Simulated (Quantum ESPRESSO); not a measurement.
SrCoO3, 5 atoms in the cell. The structure is cubic, space group Pm-3m (No. 221). Conventional cell: a = 3.829 Å, b = 3.829 Å, c = 3.829 Å, α = 90.00°, β = 90.00°, γ = 90.00°. Sr (site symmetry m-3m) is surrounded by 12 O at 2.71 Å. Co (site symmetry m-3m) has 6 O at 1.91 Å as nearest neighbours. O (site symmetry 4/mmm) has 2 Co at 1.91 Å as nearest neighbours. 

| Property | Result |
| --- | --- |
| Program | Quantum ESPRESSO 7.5 |
| Task | single point |
| Functional | PBE |
| Potentials or basis | GBRV 1.5 PBE |
| Cutoff | 612 eV |
| Density cutoff | 4898 eV |
| k mesh | 3 × 3 × 3 |
| Occupations | gaussian, width 0.05 eV |
| Spin | collinear spin, ferromagnetic start |
| Starting moments | [0.0, 5.0, 0.0, 0.0, 0.0] μB |
| Fixed moment | 5 μB |
| Hubbard terms | Co d U = 6 eV |
| Hubbard projectors | atomic |
| Double | 4 |
| Magnetic state asked for | fm |
| Moments locked | total |
| Start of the occupations | random5 |
| Formal shell electrons | 2 d5 |
| Mixing beta | 0.3 |
| Iterations with occupations held | 8 |
| Nosym | yes |
| SCF threshold | 2e-07 Ry |
| Most SCF iterations | 120 |
| Mixing ndim | 12 |

Potentials or basis: GBRV 1.5 PBE.

The run is started by

```sh
$ OMP_NUM_THREADS=1 pw.x -in start.in > start.out
$ cp occup.txt tmp/pwscf.save/occup.txt
$ OMP_NUM_THREADS=1 pw.x -in pw.in > pw.out
```

Hardware: 1 thread of Arm Neoverse V2 (shared host).

Question: Estimate the wall time of this run.

Answer: It took 100 s on 1 thread of Arm Neoverse V2, on a shared host, peak memory 0.23 GiB. Counts: scf iterations 38, bands 34, k points 14, g dense 43723.
